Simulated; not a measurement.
# Cr: competing magnetic orders

Which arrangement of moments is lowest in this cell of Cr? The runs shown use PAW and LAPW. Its runs: parallel moments (PAW and LAPW); no spin polarisation (PAW); moments start +- (PAW and LAPW).

Program: an electronic-structure code. Level of theory: DFT r²SCAN, with the methods named in each step. These are calculated values, not measurements.

**1. Starting point**

It takes space group Im-3m (No. 229, cubic). The conventional cell has a = 2.884 Å, b = 2.884 Å, c = 2.884 Å, α = 90.00°, β = 90.00°, γ = 90.00°. Cr (site symmetry m-3m) has 8 Cr at 2.50 Å as nearest neighbours.

As a file:

```cif
data_structure
_symmetry_space_group_name_H-M 'Im-3m'
_symmetry_Int_Tables_number 229
_cell_length_a 2.8839
_cell_length_b 2.8839
_cell_length_c 2.8839
_cell_angle_alpha 90.000
_cell_angle_beta 90.000
_cell_angle_gamma 90.000
_cell_volume 23.99
loop_
_atom_site_label
_atom_site_type_symbol
_atom_site_symmetry_multiplicity
_atom_site_Wyckoff_symbol
_atom_site_fract_x
_atom_site_fract_y
_atom_site_fract_z
_atom_site_occupancy
Cr1 Cr 2 a 0.00000 0.00000 0.00000 1
```

The file gives the conventional cell by its symmetry; the runs use the cell typed in the input.

In patterns such as +-, the signs follow the magnetic atoms in the order of the input.

Atoms are numbered in the order of the input: Cr1, Cr2.

**2. Parallel moments, PAW**

The input, input.yaml:

```yaml
crystal:
  lattice:
    - [0.0, 2.8839, 0.0]
    - [0.0, 0.0, 2.8839]
    - [2.8839, 0.0, 0.0]
  atoms:
    - { symbol: Cr, position: [0.0, 0.0, 0.0], spin: 3.0 }
    - { symbol: Cr, position: [0.5, 0.5, 0.5], spin: 3.0 }
magnetization:
  spin_polarized: true
kpoints:
  mp_grid: { grid: [10, 10, 10] }
scf:
  occupations: { method: fermi_dirac, width: 0.08 }
  lower_state_search: "off"
hamiltonian:
  xc: r2scan
  pseudopotentials: { kind: paw }
output:
  forces: true
  stress: true
  eigenvalues: true
  populations: true
```

Command:

```console
$ dft run input.yaml --threads 1 --pin off --max-ram 3072MiB --backend cpu --events-out ev --progress --plain --runs-dir out
```

Log, cut to the lines that bear on the results:

```text
[...]
Pseudopotentials: kind: paw
Pseudopotential: Cr, paw, valence charge 14, recommended cutoff 500 eV (meta_gga)
Functional definition: r2SCAN
[...]
Crystal: 2 atoms, lattice volume = 23.985 Å³
Basis set: ecut = 500 eV, 619 PW (Γ), exchange–correlation on 96×96×96 points (64 copies of the dense FFT grid, shifted against one another)
Bands: 21, of which v1, the nominal top of the filled ones, is band 14 counted from 1 (13 counted from 0)
Symmetry: 96 space group operations
Space group: Im-3m (ITA 229), of the structure as read, at distance tolerance 2.9e-5 Å
Magnetic group: BNS 229.140 (UNI 1642), of the structure as read, at distance tolerance 2.9e-5 Å
k-points: 56 of 1000
[...]
Starting moments: Σ|m| = 6 μB on 2 of 2 sites
[...]
SCF iter   1: F=-6758.761519 eV  HF=-6764.923463 eV  |F-HF|=6.16e0  |Δ(HF+E_count)|=         —  Δρ=2.37e-1 (↑2.37e-1 ↓7.86e-2)  dr2=1.02e1  dr2_τ=1.63e-1  dr2_m=4.05e0  M=2.380 μB ∫|m|=2.380 μB  β_m=0.30  ethr=3.10e-3  ⟨swp⟩=3.8  Hψ=8701  notcnv=0
[...]
spin-set hold released at iteration 2 (the charge has settled, or the pull on large starting moments outlasts its swing): the magnetisation degrees of freedom join the quasi-Newton model from the next iteration; the mixer history was flushed
[...]
SCF iter  17: F=-6764.854211 eV  HF=-6764.854211 eV  |F-HF|=2.26e-9  |Δ(HF+E_count)|=   4.63e-8  Δρ=4.13e-7 (↑4.11e-7 ↓4.13e-7)  dr2=6.44e-11  dr2_τ=2.24e-12  dr2_m=6.93e-12  M=0.000 μB ∫|m|=0.000 μB  ethr=1.51e-12  ⟨swp⟩=1.0  Hψ=7178  notcnv=0
WARN: the starting moments were not kept: the SCF closed with an absolute magnetisation of 2.0e-5 μB, where they sum to 6 μB in size (2 sites). That is at most 0.1 of that sum. Measured as dr2_m measures the in/out step, that magnetisation stands 1.2e-10 eV from none, at or under the [...]
this state was not tested for a lower state beside it, because the mixer in use, unlike msr1, does not test its closes by its own steps (another_mixer; see scf.mixing.algorithm and scf.lower_state_search)
SCF converged after 17 iterations
Magnetization: 0.0000 μB (14.0000 up, 14.0000 down)
Absolute magnetization: 0.0000 μB (∫|ρ↑−ρ↓|, with the PAW one-centre terms)
Spin contamination: 0.0000 ħ² per cell (⟨S²⟩ above its minimum at these occupations)
Per-site moments (μB) at R_I (Å): [(-4.475654181626162e-7, 1.0302313980642515), (-4.4756541814171267e-7, 1.0302313980642515)]
Free energy (F): -6764.854211 eV
[...]
E sigma→0 (E₀):  -6764.840446 eV
Entropy (-TS):   -0.027530 eV (-13.765 meV/atom)
Fermi energy:    18.494956 eV
[...]
--- Forces (eV/Å), atoms counted from 1 ---
  atom   1  Cr     0.00000000    -0.00000000     0.00000000
  atom   2  Cr     0.00000000    -0.00000000     0.00000000
[...]
--- Stress (GPa, compression-positive) ---
      -14.041555      -0.000000      -0.000000
       -0.000000     -14.041555      -0.000000
       -0.000000       0.000000     -14.041555
  P = ⅓ Tr σ = -14.0416 GPa (-140.416 kbar)
--- Band table (eV; the first three rows and the last of 112) ---
  k-point 0 ↑: bands = ["-56.2629", "-55.9492", "-26.4362", "-26.4362", "-26.4362", "-25.8475", "-25.8475", "-25.8475", "10.2279", "14.3382", "14.3382", "17.5722", "17.5722", "17.5722", "19.8685", "19.8685", "20.8673", "20.8673", "20.8673", "29.1722", "29.1722"]
[...]
--- Löwdin populations: 2 sites ---
  site symbol       q [e]    m [muB]
     0     Cr     13.8844    -0.0000
     1     Cr     13.8844    -0.0000
  spilling = 0.008259 (of n_electrons = 28.000000)
```

Wall time 25 s (1 thread of Intel Xeon Platinum 8259CL at 2.50GHz (Skylake/Cascade Lake), shared host); peak memory 0.44 GiB.

Result: total moment 0.00 μB; site moments Cr1 0.00, Cr2 0.00 μB; pressure -14.04 GPa; no gap.

**3. Parallel moments, LAPW**

input.yaml: that of step 2 with these lines changed.

```diff
@@ -17,3 +17,3 @@
   xc: r2scan
-  pseudopotentials: { kind: paw }
+  pseudopotentials: { kind: all_electron, lapw: { basis_error: 0.001 } }
 output:
```

Command:

```console
$ dft run input.yaml --threads 1 --pin off --max-ram 3072MiB --backend cpu --events-out ev --progress --plain --runs-dir out
```

Log, cut to the lines that bear on the results:

```text
Cr: projections on atomic orbitals take those of the free atom 1s2 2s2 2p6 3s2 3p6 3d5 4s1, of charge +0.00 (hamiltonian.pseudopotentials.projection_atoms)
LAPW: plane waves up to 8.860 Å⁻¹, error target 1.0e-3 eV per atom; small_component_spin mean_spin; Cr in spheres of 1.249 Å, 14 of its electrons in bands, Dirac shells []
[...]
Pseudopotentials: kind: all_electron
Pseudopotential: Cr, LAPW, valence charge 14, Koelling and Harmon's equation, gaussian nucleus
[... 1 set-up line as earlier in the session ...]
[...]
Crystal: 2 atoms, lattice volume = 23.985 Å³
Basis set: ecut = 299.11017933055575 eV, 257 PW (Γ), exchange–correlation at level 3
Bands: 21, of which v1, the nominal top of the filled ones, is band 14 counted from 1 (13 counted from 0)
[... 2 set-up lines as earlier in the session ...]
Magnetic group: BNS 229.140 (UNI 1642), of the structure as read, at distance tolerance 2.9e-5 Å
k-points: 56 of 1000
[...]
WARN: the starting moments were not kept: the SCF closed with an absolute magnetisation of 4.2e-6 μB, where they sum to 6 μB in size (2 sites). That is at most 0.1 of that sum. Measured as dr2_m measures the in/out step, that magnetisation stands 5.3e-13 eV from none, at or under the [...]
SCF converged after 20 iterations
Magnetization: -0.0000 μB (14.0000 up, 14.0000 down)
Absolute magnetization: 0.0000 μB (∫|ρ↑−ρ↓|)
Spin contamination: 0.0000 ħ² per cell (⟨S²⟩ above its minimum at these occupations)
Per-site moments (μB) at R_I (Å): [(3.039252263192793e-7, 1.2487653123789177), (3.039252263192793e-7, 1.2487653123789177)]
Free energy (F): -57202.498972 eV
[...]
E sigma→0 (E₀):  -57202.485232 eV
Entropy (-TS):   -0.027479 eV (-13.740 meV/atom)
Fermi energy:    19.003049 eV
[...]
--- Forces (eV/Å), atoms counted from 1 ---
  atom   1  Cr    -0.00000000     0.00000000     0.00000000
  atom   2  Cr    -0.00000000     0.00000000    -0.00000000
[...]
--- Stress (GPa, compression-positive) ---
      -14.158562       0.000000       0.000000
        0.000000     -14.158562       0.000000
        0.000000       0.000000     -14.158562
  P = ⅓ Tr σ = -14.1586 GPa (-141.586 kbar)
--- Band table (eV; the first three rows and the last of 112) ---
[... band rows left out ...]
[...]
--- Löwdin populations: 2 sites ---
  site symbol       q [e]    m [muB]
     0     Cr     23.9026     0.0000
     1     Cr     23.9026     0.0000
  spilling = 0.004058 (of n_electrons = 48.000000)
```

Wall time 83 s (1 thread of Intel Xeon Platinum 8259CL at 2.50GHz (Skylake/Cascade Lake), shared host); peak memory 0.59 GiB.

In short: total moment 0.00 μB; site moments Cr1 0.00, Cr2 0.00 μB; pressure -14.16 GPa; no gap.

**4. No spin polarisation, PAW**

The input, input.yaml:

```yaml
crystal:
  lattice:
    - [0.0, 2.8839, 0.0]
    - [0.0, 0.0, 2.8839]
    - [2.8839, 0.0, 0.0]
  atoms:
    - { symbol: Cr, position: [0.0, 0.0, 0.0] }
    - { symbol: Cr, position: [0.5, 0.5, 0.5] }
kpoints:
  mp_grid: { grid: [10, 10, 10] }
scf:
  occupations: { method: fermi_dirac, width: 0.08 }
  lower_state_search: "off"
hamiltonian:
  xc: r2scan
  pseudopotentials: { kind: paw }
output:
  forces: true
  stress: true
  eigenvalues: true
```

Command:

```console
$ dft run input.yaml --threads 1 --pin off --max-ram 3072MiB --backend cpu --events-out ev --progress --plain --runs-dir out
```

Log, cut to the lines that bear on the results:

```text
[...]
[... 3 set-up lines as earlier in the session ...]
[...]
Crystal: 2 atoms, lattice volume = 23.985 Å³
Basis set: ecut = 500 eV, 619 PW (Γ), exchange–correlation on 96×96×96 points (64 copies of the dense FFT grid, shifted against one another)
Bands: 18, of which v1, the nominal top of the filled ones, is band 14 counted from 1 (13 counted from 0)
[... 2 set-up lines as earlier in the session ...]
k-points: 56 of 1000
[...]
SCF iter   1: F=-6764.812647 eV  HF=-6764.863535 eV  |F-HF|=5.09e-2  |Δ(HF+E_count)|=         —  Δρ=1.82e-2  dr2=5.76e-2  dr2_τ=2.47e-2  ethr=1.77e-3  ⟨swp⟩=3.4  Hψ=3758  notcnv=0
[...]
SCF iter   6: F=-6764.854211 eV  HF=-6764.854211 eV  |F-HF|=4.28e-9  |Δ(HF+E_count)|=   7.48e-8  Δρ=7.89e-6  dr2=8.08e-9  dr2_τ=1.44e-9  ethr=3.57e-10  ⟨swp⟩=2.4  Hψ=3393  notcnv=0
[...]
SCF converged after 6 iterations
Free energy (F): -6764.854211 eV
[...]
E sigma→0 (E₀):  -6764.840447 eV
Entropy (-TS):   -0.027529 eV (-13.765 meV/atom)
Fermi energy:    18.494999 eV
[...]
--- Forces (eV/Å), atoms counted from 1 ---
  atom   1  Cr     0.00000000    -0.00000000    -0.00000000
  atom   2  Cr     0.00000000     0.00000000     0.00000000
[...]
--- Stress (GPa, compression-positive) ---
      -14.041056      -0.000000       0.000000
        0.000000     -14.041056       0.000000
        0.000000      -0.000000     -14.041056
  P = ⅓ Tr σ = -14.0411 GPa (-140.411 kbar)
--- Band table (eV; the first three rows and the last of 56) ---
  k-point 0: bands = ["-56.2628", "-55.9491", "-26.4361", "-26.4361", "-26.4361", "-25.8475", "-25.8475", "-25.8475", "10.2279", "14.3381", "14.3381", "17.5722", "17.5722", "17.5722", "19.8685", "19.8685", "20.8673", "20.8673"]
[...]
```

It took 5.6 s on 1 thread of Intel Xeon Platinum 8259CL at 2.50GHz (Skylake/Cascade Lake), shared host; peak memory 0.43 GiB.

Read from it: pressure -14.04 GPa; no gap.

**5. Moments start +-, PAW**

input.yaml: that of step 4 with these lines changed.

```diff
@@ -6,4 +6,6 @@
   atoms:
-    - { symbol: Cr, position: [0.0, 0.0, 0.0] }
-    - { symbol: Cr, position: [0.5, 0.5, 0.5] }
+    - { symbol: Cr, position: [0.0, 0.0, 0.0], spin: 3.0 }
+    - { symbol: Cr, position: [0.5, 0.5, 0.5], spin: -3.0 }
+magnetization:
+  spin_polarized: true
 kpoints:
@@ -20 +22,6 @@
   eigenvalues: true
+  populations: true
+  write_density: true
+  write_potential: true
+  elf: true
+  volumetric_format: npy
```

Command:

```console
$ dft run input.yaml --threads 1 --pin off --max-ram 3072MiB --backend cpu --events-out ev --progress --plain --runs-dir out
```

Log, cut to the lines that bear on the results:

```text
[...]
[... 3 set-up lines as earlier in the session ...]
[...]
Crystal: 2 atoms, lattice volume = 23.985 Å³
Basis set: ecut = 500 eV, 619 PW (Γ), exchange–correlation on 96×96×96 points (64 copies of the dense FFT grid, shifted against one another)
Bands: 21, of which v1, the nominal top of the filled ones, is band 14 counted from 1 (13 counted from 0)
Symmetry: 48 space group operations
Space group: Pm-3m (ITA 221), of the structure as read, at distance tolerance 2.9e-5 Å
Magnetic group: BNS 221.97 (UNI 1599), of the structure as read, at distance tolerance 2.9e-5 Å
k-points: 56 of 1000
[...]
Starting moments: Σ|m| = 6 μB on 2 of 2 sites
Starting magnetic order: antiferromagnet; a translation exchanges its spin sublattices: spin-degenerate at every k-point
[...]
Spin contamination: 1.5879 ħ² per cell (⟨S²⟩ above its minimum at these occupations)
Per-site moments (μB) at R_I (Å): [(2.148857524015389, 1.0302313980642515), (-2.148857524015389, 1.0302313980642515)]
Free energy (F): -6765.374738 eV
[...]
E sigma→0 (E₀):  -6765.370945 eV
Entropy (-TS):   -0.007586 eV (-3.793 meV/atom)
Fermi energy:    18.786197 eV
[...]
--- Forces (eV/Å), atoms counted from 1 ---
  atom   1  Cr    -0.00000000     0.00000000    -0.00000000
  atom   2  Cr     0.00000000     0.00000000     0.00000000
[...]
--- Stress (GPa, compression-positive) ---
        9.776601       0.000000       0.000000
        0.000000       9.776601       0.000000
        0.000000       0.000000       9.776601
  P = ⅓ Tr σ = 9.7766 GPa (97.766 kbar)
--- Band table (eV; the first three rows and the last of 112) ---
[... band rows left out ...]
[...]
--- Löwdin populations: 2 sites ---
  site symbol       q [e]    m [muB]
     0     Cr     13.8752     2.4205
     1     Cr     13.8752    -2.4205
  spilling = 0.008913 (of n_electrons = 28.000000)
```

Run time: 9.7 s. Hardware: 1 thread of Intel Xeon Platinum 8259CL at 2.50GHz (Skylake/Cascade Lake), shared host; peak memory 0.45 GiB.

Read from it: total moment 0.00 μB; site moments Cr1 2.15, Cr2 -2.15 μB; pressure 9.78 GPa; no gap.

Density in a lattice plane of the grid's cell (edges 2.88 and 2.88 Å, at 0.000 of the third edge), which holds Cr.

Ten even steps from ' ' (0.27 e/Å³) to '@' (22.77 e/Å³):
```
%%##**==::..                          ..::==**##
**++==--::..                          ..::--==++
----::::..                              ..::::--
......                                      ....
                                                
                                                
                                                
                                                
                                                
                                                
                                                
                                                
                                                
                                                
                                                
......                                      ....
----::::..                              ..::::--
**++==--::..                          ..::--==++
%%##**==::..                          ..::==**##
@@%%##++--..                          ..--++##%%
```
Columns run along the first of these edges and rows up along the second, over one cell in 24 and 20 even steps from the bottom left corner. Atoms in the plane (fractional): Cr at (0.00, 0.00).

ELF in the same plane.

Ten even steps from ' ' (0.09) to '@' (0.95):
```
@@@@@@%%##++::      ::------::      ::++##%%@@@@
@@@@%%%%**==::    ..::--==--::..    ::==**%%%%@@
%%####**++--..    ..--======--..    ..--++**####
++++++==--::......::--======--::......::--==++++
::::::::........::--==========--::........::::::
          ....::--==============--::....        
        ..::::--==================--::::..      
......::::--==========================--::::....
--------==================================------
----==========================================--
--------==================================------
......::::--==========================--::::....
        ..::::--==================--::::..      
          ....::--==============--::....        
::::::::........::--==========--::........::::::
++++++==--::......::--======--::......::--==++++
%%####**++--..    ..--======--..    ..--++**####
@@@@%%%%**==::    ..::--==--::..    ::==**%%%%@@
@@@@@@%%##++::      ::------::      ::++##%%@@@@
@@@@@@%%##++::      ..------..      ::++##%%@@@@
```
Columns run along the first of these edges and rows up along the second, over one cell in 24 and 20 even steps from the bottom left corner. Atoms in the plane (fractional): Cr at (0.00, 0.00).

Both are smooth fields of the valence electrons: close to the nuclei they are not physical.

Spin density (up less down) in a lattice plane of the grid's cell (edges 2.88 and 2.88 Å, at 0.000 of the third edge), which holds Cr.

Ten even steps from ' ' (-0.05 e/Å³) to '@' (3.59 e/Å³):
```
%%##**==::..                          ..::==**##
**++==--::..                          ..::--==++
------::....                          ....::----
..........                              ........
                                                
                                                
                                                
                                                
                                                
                                                
                                                
                                                
                                                
                                                
                                                
..........                              ........
------::....                          ....::----
**++==--::..                          ..::--==++
%%##**==::..                          ..::==**##
@@%%##==::..                          ..::==##%%
```
Columns run along the first of these edges and rows up along the second, over one cell in 24 and 20 even steps from the bottom left corner. Atoms in the plane (fractional): Cr at (0.00, 0.00).

The highest ELF values outside the cores: 0.52 between the atoms, 1.6 Å from Cr.

**6. Moments start +-, LAPW**

input.yaml: that of step 5 with these lines changed.

```diff
@@ -17,3 +17,3 @@
   xc: r2scan
-  pseudopotentials: { kind: paw }
+  pseudopotentials: { kind: all_electron, lapw: { basis_error: 0.001 } }
 output:
@@ -23,5 +23 @@
   populations: true
-  write_density: true
-  write_potential: true
-  elf: true
-  volumetric_format: npy
```

Command:

```console
$ dft run input.yaml --threads 1 --pin off --max-ram 3072MiB --backend cpu --events-out ev --progress --plain --runs-dir out
```

Log, cut to the lines that bear on the results:

```text
Cr: projections on atomic orbitals take those of the free atom 1s2 2s2 2p6 3s2 3p6 3d5 4s1, of charge +0.00 (hamiltonian.pseudopotentials.projection_atoms)
LAPW: plane waves up to 8.860 Å⁻¹, error target 1.0e-3 eV per atom; small_component_spin mean_spin; Cr in spheres of 1.249 Å, 14 of its electrons in bands, Dirac shells []
[...]
[... 3 set-up lines as earlier in the session ...]
[...]
Crystal: 2 atoms, lattice volume = 23.985 Å³
Basis set: ecut = 299.11017933055575 eV, 257 PW (Γ), exchange–correlation at level 3
Bands: 21, of which v1, the nominal top of the filled ones, is band 14 counted from 1 (13 counted from 0)
[... 2 set-up lines as earlier in the session ...]
[...]
Absolute magnetization: 4.6637 μB (∫|ρ↑−ρ↓|)
Spin contamination: 1.5985 ħ² per cell (⟨S²⟩ above its minimum at these occupations)
Per-site moments (μB) at R_I (Å): [(2.245147656782347, 1.2487653123789177), (-2.245147656782347, 1.2487653123789177)]
Free energy (F): -57203.032981 eV
[...]
E sigma→0 (E₀):  -57203.029185 eV
Entropy (-TS):   -0.007592 eV (-3.796 meV/atom)
Fermi energy:    19.291433 eV
[...]
--- Forces (eV/Å), atoms counted from 1 ---
  atom   1  Cr    -0.00000000     0.00000000     0.00000000
  atom   2  Cr    -0.00000000     0.00000000     0.00000000
[...]
--- Stress (GPa, compression-positive) ---
        9.934260       0.000000       0.000000
        0.000000       9.934260       0.000000
        0.000000       0.000000       9.934260
  P = ⅓ Tr σ = 9.9343 GPa (99.343 kbar)
--- Band table (eV; the first three rows and the last of 112) ---
[... band rows left out ...]
[...]
--- Löwdin populations: 2 sites ---
  site symbol       q [e]    m [muB]
     0     Cr     23.8928     2.4342
     1     Cr     23.8928    -2.4342
  spilling = 0.004467 (of n_electrons = 48.000000)
```

It took 53 s on 1 thread of Intel Xeon Platinum 8259CL at 2.50GHz (Skylake/Cascade Lake), shared host; peak memory 0.55 GiB.

In short: total moment 0.00 μB; site moments Cr1 2.25, Cr2 -2.25 μB; pressure 9.93 GPa; no gap.

**7. All runs together**

The reference is each method's run with parallel moments; energies are per magnetic atom (2 in the cell).

| run | method | energy from the method's reference (meV/magnetic atom) | total moment (μB) | largest site moment (μB) | final signs, all atoms | cycles | time |
| --- | --- | --- | --- | --- | --- | --- | --- |
| parallel moments | LAPW | 0.0 | 0.00 | 0.00 | 00 | 20 | 83 s |
| moments start +- | LAPW | -267.0 | 0.00 | 2.25 | +- | 14 | 53 s |
| parallel moments | PAW | 0.0 | 0.00 | 0.00 | 00 | 17 | 25 s |
| no spin polarisation | PAW | 0.0 | – | – | – | 6 | 5.6 s |
| moments start +- | PAW | -260.3 | 0.00 | 2.15 | +- | 11 | 9.7 s |

Final signs are given up to a flip of all moments, with 0 for moments under 0.1 μB.

**8. Outcome**

| quantity | value |
| --- | --- |
| lowest (LAPW) | moments start +-, -267.0 meV a magnetic atom from the reference |
| lowest (PAW) | moments start +-, -260.3 meV a magnetic atom from the reference |

**Reading.** By LAPW the lowest run is «moments start +-», 267.0 meV a magnetic atom under «parallel moments». By PAW the lowest run is «moments start +-», 260.3 meV a magnetic atom under «parallel moments». In «parallel moments» the moments died away, leaving the non-magnetic state, a higher solution that the SCF fell into. A run can end in another pattern than it began with. Only this cell's orders were tried, so longer waves of spin are out of reach. Other magnetic orders may lie lower; this is the state that the run reached. The k mesh (10×10×10) wasn't tested for convergence.
